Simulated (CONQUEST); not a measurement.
**SnP under changes of volume**

One of the cells (21.470 Å³/atom); the others are scaled copies at fixed shape and fractional positions:

```xyz
4
Lattice="3.9306 0.0000 0.0000 0.0000 3.9306 0.0000 0.0000 0.0000 5.5587" Properties=species:S:1:pos:R:3 pbc="T T T"
Sn    0.0000    0.0000    2.7793
Sn    1.9653    1.9653    0.0000
P     0.0000    0.0000    0.0000
P     1.9653    1.9653    2.7793
```

The cell comes from a database or a generator and needn't be the stable form of this composition.

```yaml
Program: CONQUEST 1.3
Functional: PBE
Potentials_or_basis: PseudoDojo NC PBE, DZP, grid of 40 × 40 × 60 points
k_mesh: 7 × 7 × 5
Occupations: fermi-dirac, width 0.05 eV
Spin: no spin polarisation
```

```csv
volume (Å³/atom),energy over the lowest point (meV/atom),pressure (GPa)
20.181,44.67,8.2
20.611,?,?
21.040,12.40,4.2
21.470,3.83,2.3
21.899,0.00,0.7
22.328,0.16,-0.7
22.758,3.52,-1.7
```

Q: What does the run at 20.611 Å³/atom give?

A: Energy over the lowest point 25.87 meV/atom; pressure 6.0 GPa.

Worked out: A Birch-Murnaghan fit of order 3 (a polynomial in V^(-2/3)) to the other rows has its minimum at 22.11 Å³/atom with B0 = V·E''(V) = 71 GPa and B' = 5.2. It gives 25.65 meV/atom at 20.611 Å³/atom, against the run's 25.87, and -dE/dV = 6.0 GPa, against 6.0.

Energies are extrapolated to zero smearing.

Caveats: the basis of atomic orbitals isn't converged, which shifts pressures, moduli and gaps; the run breaks the cell's symmetry a little (some runs).

Timing: 7 timed runs behind this (PBE equation of state) took 70 to 85 s of wall time each (median 78 s), on one thread of Intel Xeon Platinum 8259CL (Skylake/Cascade Lake). Launch command: `OMP_NUM_THREADS=1 Conquest`. The hosts were shared, so the times are rough.
